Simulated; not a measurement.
# Where the states of YbS lie

```cif
data_structure
_symmetry_space_group_name_H-M 'Fm-3m'
_symmetry_Int_Tables_number 225
_cell_length_a 5.6770
_cell_length_b 5.6770
_cell_length_c 5.6770
_cell_angle_alpha 90.000
_cell_angle_beta 90.000
_cell_angle_gamma 90.000
_cell_volume 182.96
loop_
_atom_site_label
_atom_site_type_symbol
_atom_site_symmetry_multiplicity
_atom_site_Wyckoff_symbol
_atom_site_fract_x
_atom_site_fract_y
_atom_site_fract_z
_atom_site_occupancy
Yb1 Yb 4 b 0.50000 0.00000 0.00000 1
S1 S 4 a 0.00000 0.00000 0.00000 1
```

The runs use the primitive cell with vectors (0.000, 2.838, 2.838), (2.838, 0.000, 2.838), (2.838, 2.838, 0.000) Å, to which the k mesh refers.

The cell comes from COD entry 1538573, which wasn't checked; take it as a given geometry.

Semilocal functionals without a Hubbard term describe localised f shells poorly; where the shell is localised, the real material differs.

No spin–orbit coupling, which matters for the heavy atoms here.

Computed with DFT, PBE, all-electron LAPW, scalar-relativistic.

Sampling and basis: a Γ-centred 11×11×11 k mesh, Fermi–Dirac smearing of 0.03 eV, basis error target 1 meV/atom, no spin polarisation.

**Question.** Which of the resolved shells contributes most within 0.3 eV of the Fermi level?

**Answer.** Yb 4f, with 99 % of all states there; Yb 5d follows with 1 %.

**Question.** Where is the centre of the filled Yb 4f states between -14 eV and the top of the filled states?

**Answer.** -0.28 eV from the Fermi level.

**Question.** Tabulate the density of states.

**Answer.** States per eV and cell, averaged over 0.6 eV, from -6.4 to 1.2 eV, with energies (bin centres) from the Fermi level; empty bins are left out. The partial columns, the largest 5 alone, are projections on Löwdin-orthogonalised atomic shells (those that the program's projection atoms carry: the occupied ones and, for some elements, an empty d or f shell; other empty shells have no column), summed over atoms of an element. Weights on diffuse s and p shells depend on that basis and aren't pure angular character.
| E (eV) | total | Yb 4f | S 3p | Yb 5d | Yb 6s | Yb 5p |
| --- | --- | --- | --- | --- | --- | --- |
| -6.2 | 0.06 | 0.00 | 0.03 | 0.02 | 0.01 | 0.00 |
| -5.6 | 1.05 | 0.00 | 0.63 | 0.27 | 0.12 | 0.01 |
| -5.0 | 1.80 | 0.01 | 1.26 | 0.29 | 0.18 | 0.02 |
| -4.4 | 1.40 | 0.01 | 1.08 | 0.23 | 0.03 | 0.02 |
| -3.8 | 4.65 | 0.07 | 3.66 | 0.83 | 0.02 | 0.04 |
| -3.2 | 1.03 | 0.05 | 0.87 | 0.10 | 0.00 | 0.01 |
| -0.2 | 23.39 | 22.89 | 0.08 | 0.37 | 0.01 | 0.00 |
| 0.4 | 0.35 | 0.09 | 0.03 | 0.22 | 0.00 | 0.00 |
| 1.0 | 0.58 | 0.06 | 0.05 | 0.43 | 0.01 | 0.00 |

Run time: the run behind this (2 atoms in its input) took 28 s on one thread (processor not recorded). The program was a development build.
